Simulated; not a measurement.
# CuTe: how the energy converges with the cutoff

CuTe, P1, a = 3.089 Å, b = 4.112 Å, c = 6.878 Å, α, β, γ = 89.8°, 89.5°, 89.8°. The program: PBEsol, PAW, cutoff varied, Γ-centred 10×8×4 mesh on 4 atoms, Gaussian smearing 0.10 eV; no spin polarisation. Single points at one geometry with displaced atoms, the cutoff alone changed; ΔE is the energy at zero smearing over the run at 420 eV. The runs up to 350 eV lie under the cutoff recommended for these PAW datasets.

| cutoff (eV) | ΔE (meV/atom) |
| --- | --- |
| 200 | 11317.41 |
| 250 | ? |
| 300 | 159.72 |
| 350 | 7.57 |

Q: Assume ΔE falls exponentially with the cutoff, fit y = ln ΔE against x, the cutoff in eV, to the other rows, and predict the missing value.

A: y = 9.334, 5.073, 2.024. Means x = 283.3, y = 5.4770; Σ(Δx)² = 11667, ΣΔxΔy = -558.3; the slope is their ratio. y = 19.04 − 0.04786 x, a factor of ten per 48 eV. At 250 eV this gives ΔE = 1182.04 meV/atom. The run gave 1633.66, a ratio of 0.72. Between neighbouring rows the decay runs from a factor of ten per 38 eV to one per 59 eV, so one exponential is only a rough guide.

1 further run of this set didn't finish or converge.

Time and hardware: 5 of the runs behind this (PBEsol single point; inputs of 4 atoms) took 7.6 to 16 s of wall time each (median 11 s), on 2 threads (processor not recorded). The program was a development build.
